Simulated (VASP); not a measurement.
**AgI: equation of state with PBE**

Crystal: AgI.

```
CELL_PARAMETERS angstrom
3.85500 0.00000 0.00000
0.00000 3.85500 0.00000
0.00000 0.00000 3.85500
ATOMIC_POSITIONS crystal
I 0.50000 0.50000 0.50000
Ag 0.00000 0.00000 0.00000
```

Measurements of this composition are mostly on another form, of space group No. 229.

```json
{
 "Program": "VASP 6.6.1",
 "Task": "equation of state",
 "Functional": "PBE",
 "Potentials or basis": "VASP PAW PBE potentials, release 64 (I, Ag)",
 "Cutoff": "520 eV",
 "k mesh": "7 × 7 × 7",
 "Occupations": "fermi-dirac, width 0.05 eV",
 "Spin": "no spin polarisation"
}
```

The equilibrium volume is 28.62 Å³/atom, the bulk modulus is 33 GPa and the pressure derivative of the bulk modulus is 5.4.

Energy against volume, from the lowest point:
| volume (Å³/atom) | energy (meV/atom) |
| --- | --- |
| 26.926 | 11.57 |
| 27.499 | 4.83 |
| 28.072 | 1.09 |
| 28.645 | 0.00 |
| 29.218 | 1.22 |
| 29.790 | 4.50 |
| 30.363 | 9.56 |

All runs of the series together: 4 min on 1 thread of AMD EPYC 7571, on a shared host.

The run has no spin-orbit coupling, so splittings on I are missing.
